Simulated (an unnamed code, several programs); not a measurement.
Rb2SnCl6 (started from an entry of an open crystallographic database), relaxed with PBE in the unnamed code (plane waves, PAW): the symmetry is Fm-3m (No. 225, cubic); conventional cell a = 10.442 Å, 31.62 Å³ an atom. Around Rb lie 12 Cl at 3.69 Å; around Sn lie 6 Cl at 2.47 Å; around Cl lie 1 Sn at 2.47 Å and 4 Rb at 3.69 Å. The cell was then scaled with its shape and fractional coordinates held, which makes it stiffer than a relaxed compression. No spin polarisation and no zero-point or thermal motion.

```tsv
V (Å³/atom)	E (meV/atom)
29.726	11.78
30.675	2.80
31.624	0.00
33.521	9.04
```

(1) Pass a cubic E = c₀ + c₁u + c₂u² + c₃u³, with u = V − 31.386 Å³, through these points.

(2) Where is the minimum, and what bulk modulus follows?

(3) Predict the energy and the pressure at the withheld volume, 32.573 Å³.

Results:

(1) c₀ = 0.17, c₁ = -1.444, c₂ = 3.026, c₃ = -0.1897 (meV and Å³).

(2) dE/du = 0 at u = +0.244, so V₀ = 31.63 Å³. B = V₀ d²E/dV² = 31.63 × (2c₂ + 6c₃u) = 31.63 × 5.775 = 183 meV/Å³, and 1 meV/Å³ is 0.16022 GPa: 29 GPa. A third-order Birch-Murnaghan fit to all five points gives 31.64 Å³ and 29 GPa.

(3) With u = +1.187: E ≈ 2.40 meV and P = −dE/dV ≈ -0.79 GPa. The run gives 2.36 meV and, from its stress, -0.79 GPa.

Timing: 5 of the runs behind this (PBE single point; inputs of 9 atoms) needed 3.4 to 3.9 s of wall time each (median 3.8 s), on 2 threads of Arm Neoverse V1. Launch command: `dft run input.yaml --threads 2 --pin off --max-ram 3686MiB --backend cpu --events-out ev --progress --plain --runs-dir out`. The hosts were shared, so the times are rough. The unnamed code was a development build.
